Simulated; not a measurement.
## How the vibrations of ScAs change with volume

Level of theory: DFT LDA, scalar-relativistic, plane waves, PAW. Cutoff 420 eV, 14×14×14 k-points (Γ-centred), Fermi-Dirac smearing of 0.15 eV. No spin polarisation. Phonons by linear response, acoustic sum rule imposed.

Equilibrium structure at this level:
```cif
data_structure
_symmetry_space_group_name_H-M 'Fm-3m'
_symmetry_Int_Tables_number 225
_cell_length_a 5.3540
_cell_length_b 5.3540
_cell_length_c 5.3540
_cell_angle_alpha 90.000
_cell_angle_beta 90.000
_cell_angle_gamma 90.000
_cell_volume 153.47
loop_
_atom_site_label
_atom_site_type_symbol
_atom_site_symmetry_multiplicity
_atom_site_Wyckoff_symbol
_atom_site_fract_x
_atom_site_fract_y
_atom_site_fract_z
_atom_site_occupancy
Sc1 Sc 4 a 0.00000 0.00000 0.00000 1
As1 As 4 b 0.50000 0.00000 0.00000 1
```

In a metal, frequencies depend on the k mesh and the smearing, soft modes most.

Cells at 0.98 and 1.02 times the equilibrium volume were relaxed in shape and atoms as far as symmetry leaves them free; γ = −d ln ν / d ln V, modes matched by rank.

Q: Give the optical frequencies at Γ (cm⁻¹) at the three volumes and the mode Grüneisen parameters.

A:
```json
{"0.98 V": "268", "V": "258", "1.02 V": "248", "γ": "1.94", "degeneracy": "3"}
```

Q: What pressures hold the two strained cells, and what bulk modulus follows?

A: 2.07 GPa at 0.98 V and -1.89 GPa at 1.02 V, so B = −dP/d ln V ≈ 99 GPa.

Wall-clock times, where recorded: LDA single point (2 runs, 2 atoms), 8.2 to 8.5 s each; LDA cell relaxation (2 atoms), 19 s; LDA phonon run (3 runs), 1.8 to 2.1 min each. They ran on one thread (processor not recorded). Launch command: `dft run input.yaml --threads 1 --pin off --max-ram 1228MiB --backend cpu --events-out ev --progress --plain --runs-dir out`. The times give a sense of scale, and aren't a controlled comparison. The program was a development build.
